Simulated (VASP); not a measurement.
ZrSnTe:

```
CELL_PARAMETERS angstrom
4.09708 0.00000 0.00000
0.00000 4.09708 0.00000
0.00000 0.00000 8.78584
ATOMIC_POSITIONS crystal
Te 0.00000 0.50000 0.38059
Te 0.50000 0.00000 0.61941
Sn 0.50000 0.50000 0.00000
Sn 0.00000 0.00000 0.00000
Zr 0.00000 0.50000 0.73643
Zr 0.50000 0.00000 0.26357
```

The cell comes from a database or a generator and needn't be the stable form of this composition.

```yaml
Program: VASP 6.6.1
Task: single point
Functional: PBEsol
Potentials_or_basis: VASP PAW PBE potentials, release 64 (Te, Sn_d, Zr_sv)
Cutoff: 520 eV
k_mesh: 7 × 7 × 3
Occupations: fermi-dirac, width 0.05 eV
Spin: no spin polarisation
```

On this cell: pressure -3.2 GPa; largest force 0.057 eV/Å; band gap on the k mesh 0.07 eV, indirect (least direct gap 0.40 eV).

The same run follows on a disturbed copy (atoms moved at random, drawn with an rms of 0.05 Å):

```
CELL_PARAMETERS angstrom
4.09708 0.00000 0.00000
0.00000 4.09708 0.00000
0.00000 0.00000 8.78584
ATOMIC_POSITIONS crystal
Te 0.01265 0.49312 0.38018
Te 0.50386 0.00055 0.62183
Sn 0.50044 0.50355 0.99915
Sn 0.01160 0.00437 0.00256
Zr 0.98965 0.49528 0.73161
Zr 0.49753 0.01294 0.26907
```

**Question.** What changes?

**Answer.** The energy moves by +10.9 meV/atom; pressure -3.1 GPa; largest force 0.638 eV/Å; band gap on the k mesh none (metal or under the smearing width).

Forces in eV/Å, atoms in the order of the input:
```
Te  -0.290  0.325  0.193
Te  -0.129 -0.110 -0.231
Sn   0.198  0.089  0.036
Sn  -0.390 -0.090 -0.086
Zr   0.293  0.142  0.512
Zr   0.318 -0.356 -0.423
```

Stress tensor (GPa, compression positive):
```
-2.81 -0.10  0.00
-0.10 -2.91 -0.12
 0.00 -0.12 -3.49
```

Caveats: the PAW data sets were made with another functional, which shifts forces and pressure a little; spin-orbit coupling is left out, which moves the levels of the heavy elements (some runs); an odd mesh through Γ misses points on the zone boundary, where band edges often lie (some runs).

Of two timed runs behind this (PBEsol single point; inputs of 6 atoms), the shorter took 64 s of wall time and the longer 4.2 min, on 2 MPI ranks of Intel Xeon Platinum 8488C (Sapphire Rapids). Launch command: `mpirun -np 2 vasp_std > vasp.out`. The hosts were shared, so the times are rough.
